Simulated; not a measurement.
# MgSe: the effect of functional

MgSe:

```
CELL_PARAMETERS angstrom
0.00000 2.74355 2.74355
2.74355 0.00000 2.74355
2.74355 2.74355 0.00000
ATOMIC_POSITIONS crystal
Se 0.50000 0.50000 0.50000
Mg 0.00000 0.00000 0.00000
```

The cell isn't the ideal one: volume scaled by 1.02.

Alike in all runs:

```yaml
Program: an electronic-structure code
Task: single point
Potentials_or_basis: all-electron LAPW, scalar-relativistic
Basis_error_allowed: 0.001 eV/atom
k_mesh: 8 × 8 × 8
Occupations: fermi-dirac, width 0.05 eV
Spin: no spin polarisation
```

```tsv
functional	cutoff	gap on the mesh (eV)	pressure (GPa)
LDA	189 eV (chosen from the basis error)	?	?
PBEsol	188 eV (chosen from the basis error)	1.74	-1.3
r2SCAN	188 eV (chosen from the basis error)	2.46	-0.6
```

Q: What does the run with functional LDA give?

A: gap on the mesh 1.63 eV; pressure -3.2 GPa.

A k mesh can miss the band edges.

Time and hardware: 3 timed runs behind this (inputs of 2 atoms) took 1.4 to 2 s of wall time each, on one thread of AMD EPYC 9R45 (Zen 5). The hosts were shared, and the program was a development build.
